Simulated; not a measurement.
**A vibration from a frozen displacement in MgSe**

These are results of DFT r2SCAN, scalar-relativistic, plane waves, PAW, not measurements. Cutoff 500 eV, Γ-centred 8×8×8 k-points, Gaussian smearing of 0.05 eV. No spin polarisation. Energies are free energies at this smearing, counted from the undisturbed cell; pressure is positive in compression.

The undisturbed cell (as given, not relaxed at this level; it stands at 0.8 GPa):

```xyz
2
Lattice="0.0000 2.7255 2.7255 2.7255 0.0000 2.7255 2.7255 2.7255 0.0000" Properties=species:S:1:pos:R:3 pbc="T T T"
Mg    0.0000    0.0000    0.0000
Se    2.7255    2.7255    2.7255
```

Every Se atom is moved by x along the Cartesian unit vector (0.000, 0.000, -1.000); the cell and all other atoms stay fixed. The cell's volume is 40.49 Å³; the moved atoms weigh 78.971 u together and the others 24.305 u. Some rows repeat others by symmetry and weren't run.

| x (Å) | ΔE (meV/cell) | total force on the moved atoms along the move (eV/Å) | pressure (GPa) |
| --- | --- | --- | --- |
| -0.3000 | 140.21 | 1.1386 | 3.3587 |
| -0.2625 | 101.89 | 0.9116 | 2.7259 |
| -0.2250 | 71.41 | 0.7192 | 2.1926 |
| -0.1875 | 47.58 | 0.5561 | 1.7523 |
| -0.1500 | 29.41 | 0.4168 | 1.3995 |
| -0.1125 | 16.09 | 0.2964 | 1.1296 |
| -0.0750 | 7.01 | 0.1899 | 0.9393 |
| -0.0375 | 1.73 | 0.0926 | 0.8261 |
| 0.0000 | 0.00 | 0.0000 | 0.7885 |
| 0.0375 | 1.73 | -0.0926 | 0.8261 |
| 0.0750 | 7.01 | -0.1899 | 0.9393 |
| 0.1125 | 16.09 | -0.2964 | 1.1296 |
| 0.1500 | 29.41 | -0.4168 | 1.3995 |
| 0.1875 | 47.58 | -0.5561 | 1.7523 |
| 0.2250 | 71.41 | -0.7192 | 2.1926 |
| 0.2625 | 101.89 | -0.9116 | 2.7259 |
| 0.3000 | 140.21 | -1.1386 | 3.3587 |

Task: What frequency belongs to this motion?

Result: The force constant is k = −dF/dx = 2.469 eV/Å², from the parabola through x = -0.0375, 0 and 0.0375. In every cell the moved atoms swing against the rest, so the mass is μ = m₁m₂/(m₁ + m₂) = 18.585 u, and ν̃ = 521.5 cm⁻¹ × √(|k|/μ) = 190 cm⁻¹. To first order in x, and within 1 %, the force on every atom lies along the move and, within each of the two groups, in proportion to the atom's mass, so this is itself a mode at the zone centre of this cell, taken without macroscopic field (the transverse frequency in a polar insulator).

Task: How far does the harmonic law reach?

Result: At x = -0.300 Å, kx²/2 = 111.12 meV against the computed 140.21 meV (+26.2 %): the well stiffens in this direction at large amplitude.

Task: The pressure changes with x². What does that say about the frequency under compression?

Result: With E = k(V)x²/2, k ∝ V^(−2γ) and x scaling with the cell as V^(1/3), P − P0 = −∂E/∂V = (2γ − 2/3) ΔE/V. At x = 0.0750 Å, V(P − P0) = 40.49 × 0.15078 / 160.2 eV = 38.11 meV and ΔE = 7.01 meV, so γ = 1/3 + V(P − P0)/(2ΔE) = 3.05. This is the Grüneisen parameter of the motion under uniform scaling of the cell: shrinking the cell evenly by 1 % in volume raises the frequency by about 3.05 %.

Run times: 8 of the runs behind this (r2SCAN single point; inputs of 2 atoms) took 4.3 to 9.4 s of wall time each (median 6.9 s), on one thread of Arm Neoverse V1 or Arm Neoverse V2. Launch command: `dft run input.yaml --threads 1 --pin off --max-ram 2560MiB --backend cpu --events-out ev --progress --plain --runs-dir out`. The hosts were shared with other jobs. The program was a development build.
